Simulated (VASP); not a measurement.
# ZnIn2Te4 (I-4) in VASP: single point with PBE

Aim: the single point of ZnIn2Te4 with PBE.

Everything below comes from runs of VASP 6.6.1. Logs are shortened: lines on timing, memory, paths and dates and some standing lists are left out, and cuts for length are marked.

## (1) Starting point

It takes space group I-4 (No. 82, tetragonal). Conventional cell: a = 6.122 Å, b = 6.122 Å, c = 12.240 Å, α = 90.00°, β = 90.00°, γ = 90.00°. Around Zn (site symmetry -4) lie 4 Te at 2.65 Å. In (site symmetry -4) has 4 Te at 2.65 Å as nearest neighbours. In (site symmetry -4) has 4 Te at 2.65 Å as nearest neighbours. Te (site symmetry 1) is surrounded by 1 Zn at 2.65 Å and 2 In at 2.65 Å.

## (2) Single point, PBE

The input, INCAR:

```
PREC = Accurate ; ENCUT = 520
EDIFF = 1E-6 ; ISMEAR = 0
SIGMA = 0.1 ; LREAL = F
LASPH = T ; NELM = 100
ALGO = Fast ; ISIF = 2
LWAVE = F ; LCHARG = T
GGA = PE ; LELF = T
LVHAR = T ; NBANDS = 40
```

The input, KPOINTS:

```
regular mesh
0
Gamma
  4 4 4
```

The input, POSCAR:

```
ZnIn2Te4
1.0
   -3.0610000000      3.0610000000      6.1200000000
    3.0610000000     -3.0610000000      6.1200000000
    3.0610000000      3.0610000000     -6.1200000000
Zn In Te
1 2 4
Direct
    0.0000000000      0.0000000000      0.0000000000
    0.5000000000      0.5000000000      0.0000000000
    0.7500000000      0.2500000000      0.5000000000
    0.3750000000      0.3750000000      0.5000000000
    0.6250000000      0.1250000000      0.0000000000
    0.8750000000      0.8750000000      0.5000000000
    0.1250000000      0.6250000000      0.0000000000
```

Potentials or basis: VASP PAW PBE potentials, release 64 (Zn, In_d, Te).

Launch:

```bash
cat potpaw_PBE.64/Zn/POTCAR potpaw_PBE.64/In_d/POTCAR potpaw_PBE.64/Te/POTCAR > POTCAR
mpirun -np 1 vasp_std > vasp.out
```

OUTCAR:

```text
PREC = Accurate
   ENCUT = 520
   EDIFF = 1E-6
   ISMEAR = 0
   LREAL = F
   LASPH = T
   NELM = 100
   ISIF = 2
   GGA = PE

 ion  position               nearest neighbor table
   1  0.000  0.000  0.000-   4 2.65   5 2.65   7 2.65   6 2.65
   2  0.500  0.500  0.000-   5 2.65   6 2.65   7 2.65   4 2.65
   3  0.750  0.250  0.500-   4 2.65   6 2.65   7 2.65   5 2.65
   4  0.375  0.375  0.500-   2 2.65   3 2.65   1 2.65
   5  0.625  0.125  0.000-   1 2.65   2 2.65   3 2.65
   6  0.875  0.875  0.500-   1 2.65   3 2.65   2 2.65
   7  0.125  0.625  0.000-   1 2.65   2 2.65   3 2.65

  LATTYP: Found a body centered tetragonal cell.
 ALAT       =     6.1220000000
 C/A-ratio  =     1.9993466188

  Lattice vectors:

 A1 = (  -3.0610000000,   3.0610000000,   6.1200000000)
 A2 = (   3.0610000000,  -3.0610000000,   6.1200000000)
 A3 = (   3.0610000000,   3.0610000000,  -6.1200000000)

Analysis of symmetry for initial positions (statically):
=====================================================================
 Subroutine PRICEL returns:
 Original cell was already a primitive cell.

 Routine SETGRP: Setting up the symmetry group for a
 body centered tetragonal supercell.

 Subroutine GETGRP returns: Found  4 space group operations
 (whereof  4 operations were pure point group operations)
 out of a pool of 16 trial point group operations.

The static configuration has the point symmetry S_4 .

Analysis of symmetry for dynamics (positions and initial velocities):
=====================================================================
 Subroutine PRICEL returns:
 Original cell was already a primitive cell.

 Routine SETGRP: Setting up the symmetry group for a
 body centered tetragonal supercell.

 Subroutine GETGRP returns: Found  4 space group operations
 (whereof  4 operations were pure point group operations)
 out of a pool of 16 trial point group operations.

The dynamic configuration has the point symmetry S_4 .

 Subroutine INISYM returns: Found  4 space group operations
 (whereof  4 operations are pure point group operations),
 and found     1 'primitive' translations

----------------------------------------------------------------------------------------

                                     Primitive cell

  volume of cell :     229.3708

  direct lattice vectors                    reciprocal lattice vectors
    -3.061000000  3.061000000  6.120000000     0.000000000  0.163345312  0.081699346
     3.061000000 -3.061000000  6.120000000     0.163345312  0.000000000  0.081699346
     3.061000000  3.061000000 -6.120000000     0.163345312  0.163345312  0.000000000

  length of vectors
     7.496255198  7.496255198  7.496255198     0.182637549  0.182637549  0.231005156

  position of ions in fractional coordinates (direct lattice)
     0.000000000  0.000000000  0.000000000
     0.500000000  0.500000000  0.000000000
     0.750000000  0.250000000  0.500000000
     0.375000000  0.375000000  0.500000000
     0.625000000  0.125000000  0.000000000
     0.875000000  0.875000000  0.500000000
     0.125000000  0.625000000  0.000000000

  ion indices of the primitive-cell ions
   primitive index   ion index
                 1           1
                 2           2
                 3           3
                 4           4
                 5           5
                 6           6
                 7           7

----------------------------------------------------------------------------------------

 KPOINTS: regular mesh

Automatic generation of k-mesh.
 Grid dimensions read from file:
 generate k-points for:    4    4    4

 Generating k-lattice:

  Cartesian coordinates                     Fractional coordinates (reciprocal lattice)
     0.000000000  0.040836328  0.020424837     0.250000000  0.000000000  0.000000000
     0.040836328  0.000000000  0.020424837     0.000000000  0.250000000  0.000000000
     0.040836328  0.040836328  0.000000000     0.000000000  0.000000000  0.250000000

  Length of vectors
     0.045659387  0.045659387  0.057751289

  Shift w.r.t. Gamma in fractional coordinates (k-lattice)
     0.000000000  0.000000000  0.000000000

 Subroutine IBZKPT returns following result:
 ===========================================

 Found     14 irreducible k-points:

 Following reciprocal coordinates:
            Coordinates               Weight
  0.000000  0.000000  0.000000      1.000000
  0.250000 -0.000000  0.000000      8.000000
  0.500000 -0.000000  0.000000      4.000000
  0.250000  0.250000  0.000000      8.000000
  0.500000  0.250000 -0.000000      8.000000
  0.500000 -0.250000 -0.250000      8.000000
 -0.250000  0.250000  0.000000      4.000000
  0.500000  0.500000  0.000000      2.000000
  0.250000  0.250000  0.250000      2.000000
 -0.250000  0.250000  0.250000      4.000000
  0.500000  0.500000  0.250000      4.000000
 -0.250000  0.500000  0.250000      8.000000
 -0.250000 -0.250000  0.250000      2.000000
  0.500000  0.500000  0.500000      1.000000
   k-points           NKPTS =     14   k-points in BZ     NKDIM =     14   number of bands    NBANDS=     40
   number of dos      NEDOS =    301   number of ions     NIONS =      7
   total plane-waves  NPLWV = 175616
   dimension x,y,z NGX =    56 NGY =   56 NGZ =   56
   dimension x,y,z NGXF=   112 NGYF=  112 NGZF=  112
   ions per type =               1   2   4
   NGX,Y,Z   is equivalent  to a cutoff of  12.42, 12.42, 12.42 a.u.
   NGXF,Y,Z  is equivalent  to a cutoff of  24.84, 24.84, 24.84 a.u.
 SYSTEM =  unknown system
   PREC   = accura    normal or accurate (medium, high low for compatibility)
   ISTART =      0    job   : 0-new  1-cont  2-samecut
   ICHARG =      2    charge: 1-file 2-atom 10-const
   ISPIN  =      1    spin polarized calculation?
   LNONCOLLINEAR =      F non collinear calculations
   LSORBIT =      F    spin-orbit coupling
   LASPH  =      T    aspherical Exc in radial PAW
   ENCUT  =  520.0 eV  38.22 Ry    6.18 a.u.  13.94 13.94 13.94*2*pi/ulx,y,z
   NELM   =    100;   NELMIN=  2; NELMDL= -5     # of ELM steps
   EDIFF  = 0.1E-05   stopping-criterion for ELM
   LREAL  =      F    real-space projection
   EDIFFG = 0.1E-04   stopping-criterion for IOM
   NSW    =      0    number of steps for IOM
   IBRION =     -1    ionic relax: 0-MD 1-quasi-New 2-CG
   NFREE  =      0    steps in history (QN), initial steepest desc. (CG)
   ISIF   =      2    stress and relaxation
   ISYM   =      2    0-nonsym 1-usesym 2-fastsym
   POTIM  = 0.5000    time-step for ionic-motion
   TEBEG  =    0.0;   TEEND  =   0.0 temperature during run
   PSTRESS=    0.0 pullay stress
   NELECT =      62.0000    total number of electrons
   NUPDOWN=      -1.0000    fix difference up-down
   EMIN   =  10.00;   EMAX   =-10.00  energy-range for DOS
   EFERMI =   0.00;   METHOD = LEGACY
   ISMEAR =     0;   SIGMA  =   0.10  broadening in eV -4-tet -1-fermi 0-gaus
   EFERMI_NEDOS =   21; number of points for ismear=-14 and -15
   IALGO  =     68    algorithm
   IMIX   =      4    mixing-type and parameters
     AMIX     =   0.40;   BMIX     =  1.00
     AMIX_MAG =   1.60;   BMIX_MAG =  1.00
  volume/ion in A,a.u.               =      32.77       221.12
  Fermi-wavevector in a.u.,A,eV,Ry     =   1.058504  2.000283 15.244399  1.120432
  Thomas-Fermi vector in A             =   2.193816
   LORBIT       =      0    0 simple, 1 ext, 2 COOP (PROOUT), +10 PAW based schemes
   GGA     = PE    functional components
   LHFCALC =     F    Hartree Fock is set to
   AEXX    =    0.0000 exact exchange contribution
   IVDW    =     0    specifies the selected vdW correction
   LEPSILON=     F    determine dielectric tensor
   LRPA    =     F    only Hartree local field effects (RPA)
 non-spin polarized calculation
 RMM-DIIS sequential band-by-band and
 Gauss-broadening in eV      SIGMA  =   0.10
  energy-cutoff  :      520.00
  volume of cell :      229.37
 maximum number of plane-waves:      6212
   NGX = 27   NGY = 27   NGZ = 27

 number of electron      62.0000002 magnetization

 Free energy of the ion-electron system (eV)
  ---------------------------------------------------
  ext. energy  EPLUGINS =         0.00000000
  ---------------------------------------------------
  free energy    TOTEN  =       -20.26258965 eV

  energy without entropy =      -20.26258965  energy(sigma->0) =      -20.26258965

 E-fermi :   4.6983     XC(G=0):  -8.7042

 val. band max:        4.2475784602   @ k =   0.0000   0.0000   0.0000
 cond. band min:       5.4808725628   @ k =   0.0000   0.0000   0.0000
 fundamental gap:      1.2332941027
 Fermi energy:         4.6982622989

 k-point     1 :       0.0000    0.0000    0.0000
  band No.  band energies     occupation
      1     -10.5074      2.00000
      2     -10.5074      2.00000
      3     -10.4957      2.00000
      4     -10.3712      2.00000
      5     -10.3455      2.00000
      6     -10.3455      2.00000
[... 32 lines left out ...]
     39       9.0036      0.00000
     40       9.0036      0.00000

 k-point     2 :       0.2500   -0.0000    0.0000
  band No.  band energies     occupation
      1     -10.5113      2.00000
      2     -10.5032      2.00000
      3     -10.4900      2.00000
      4     -10.3779      2.00000
      5     -10.3565      2.00000
      6     -10.3430      2.00000
[... 32 lines left out ...]
     39       9.0998      0.00000
     40       9.4291      0.00000

 k-point     3 :       0.5000   -0.0000    0.0000
  band No.  band energies     occupation
      1     -10.5145      2.00000
      2     -10.5027      2.00000
      3     -10.4783      2.00000
      4     -10.3914      2.00000
      5     -10.3630      2.00000
      6     -10.3410      2.00000
[... 32 lines left out ...]
     39       9.4038      0.00000
     40       9.5371      0.00000

 k-point     4 :       0.2500    0.2500    0.0000
  band No.  band energies     occupation
      1     -10.5127      2.00000
      2     -10.5044      2.00000
      3     -10.4783      2.00000
      4     -10.3924      2.00000
      5     -10.3571      2.00000
      6     -10.3463      2.00000
[... 32 lines left out ...]
     39       9.3862      0.00000
     40       9.8028      0.00000
[... 342 lines left out ...]
     39       9.5984      0.00000
     40       9.8289      0.00000

 k-point    13 :      -0.2500   -0.2500    0.2500
  band No.  band energies     occupation
      1     -10.5108      2.00000
      2     -10.5108      2.00000
      3     -10.4811      2.00000
      4     -10.3909      2.00000
      5     -10.3408      2.00000
      6     -10.3408      2.00000
[... 32 lines left out ...]
     39       9.5915      0.00000
     40       9.7736      0.00000

 k-point    14 :       0.5000    0.5000    0.5000
  band No.  band energies     occupation
      1     -10.5140      2.00000
      2     -10.5140      2.00000
      3     -10.4535      2.00000
      4     -10.4235      2.00000
      5     -10.3362      2.00000
      6     -10.3362      2.00000
[... 32 lines left out ...]
     39       9.5747      0.00000
     40      10.6132      0.00000

------------------------ aborting loop because EDIFF is reached ----------------------------------------

  FORCE on cell =-STRESS in cart. coord.  units (eV):
  Direction    XX          YY          ZZ          XY          YZ          ZX
  --------------------------------------------------------------------------------------
  -------------------------------------------------------------------------------------
  Total       11.2653472     11.2653472     10.9837315      0.0000010      0.0000000      0.0000000
  in kB       78.6895556     78.6895556     76.7224423      0.0000070      0.0000000      0.0000000
  external PRESSURE =      78.0338512 kB  Pullay stress =       0.0000000 kB

 VOLUME and BASIS-vectors are now :
 -----------------------------------------------------------------------------
  energy-cutoff  :      520.00
  volume of cell :      229.37
      direct lattice vectors                 reciprocal lattice vectors
    -3.061000000  3.061000000  6.120000000     0.000000000  0.163345312  0.081699346
     3.061000000 -3.061000000  6.120000000     0.163345312  0.000000000  0.081699346
     3.061000000  3.061000000 -6.120000000     0.163345312  0.163345312  0.000000000

 POSITION                                       TOTAL-FORCE (eV/Angst)
 -----------------------------------------------------------------------------------
      0.00000      0.00000      0.00000        -0.000000      0.000000     -0.000000
      0.00000      0.00000      6.12000        -0.000000     -0.000000     -0.000000
      0.00000      3.06100      3.06000        -0.000000      0.000000     -0.000000
      1.53050      1.53050      1.53000         0.271224     -1.774831      0.341376
     -1.53050      1.53050      4.59000        -1.774831     -0.271224     -0.341376
      1.53050      1.53050      7.65000        -0.271224      1.774831      0.341376
      1.53050     -1.53050      4.59000         1.774831      0.271224     -0.341376
 -----------------------------------------------------------------------------------
    total drift:                               -0.000009     -0.000009     -0.000007

  FREE ENERGIE OF THE ION-ELECTRON SYSTEM (eV)
  ---------------------------------------------------
  free  energy   TOTEN  =       -20.2625896477 eV

  energy  without entropy=      -20.2625896477  energy(sigma->0) =      -20.26258965
```

Wall time 2.9 min (1 thread of Intel Xeon 6975P-C (Granite Rapids), shared host); peak memory 0.49 GiB.

What came out:

| Item | Value |
| --- | --- |
| Free energy | -20.2626 eV |
| Pressure | 7.8 GPa |
| Largest force | 1.828 eV/Å |
| Band gap on the k mesh | 1.23 eV, direct |

Forces on the atoms (eV/Å):
```
Zn   0.000  0.000  0.000
In   0.000  0.000  0.000
In   0.000  0.000  0.000
Te   0.271 -1.775  0.341
Te  -1.775 -0.271 -0.341
Te  -0.271  1.775  0.341
Te   1.775  0.271 -0.341
```

Caveat: spin-orbit coupling is left out, which moves the levels of the heavy elements; the cell's inner coordinates are idealised or old, which leaves forces on the atoms. A k mesh can miss the band edges.
